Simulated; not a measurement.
The system is Ac.

```xyz
1
Lattice="0.0000 2.6555 2.6555 2.6555 0.0000 2.6555 2.6555 2.6555 0.0000" Properties=species:S:1:pos:R:3 pbc="T T T"
Ac    0.0000    0.0000    0.0000
```

- Program: an electronic-structure code
- Task: single point
- Functional: PBE
- Potentials or basis: built-in PAW earlier set
- Cutoff: 590 eV (not typed: the program's choice for these potentials)
- k mesh: 9 × 9 × 9
- Occupations: fermi-dirac, width 0.05 eV
- Spin: no spin polarisation

On this cell: pressure 6.3 GPa; band gap on the k mesh none (metal or under the smearing width).

The same run follows on a disturbed copy (cell strained at random at fixed volume):

```
CELL_PARAMETERS angstrom
-0.04606 2.66445 2.78222
2.51965 -0.00122 2.73737
2.53683 2.63678 -0.01839
ATOMIC_POSITIONS crystal
Ac 0.98796 0.00686 0.99481
```

Task: What changes?

Result: The energy (extrapolated to zero smearing) moves by +16.6 meV/atom; pressure 6.3 GPa; band gap on the k mesh none (metal or under the smearing width).

Stress tensor (GPa, compression positive):
```
 7.61  0.39  0.72
 0.39  6.53 -0.29
 0.72 -0.29  4.89
```

Caveats: spin-orbit coupling is left out, which moves the levels of the heavy elements.

Of two timed runs behind this (PBE single point), the shorter needed 2.5 s of wall time and the longer 27 s, on one thread of Intel Xeon at 2.3 GHz. Launch command: `dft run input.yaml --threads 1 --pin off --max-ram 3584MiB --backend cpu --events-out ev --progress --plain --runs-dir out`. The hosts were shared, so the times are rough. The program was a development build.
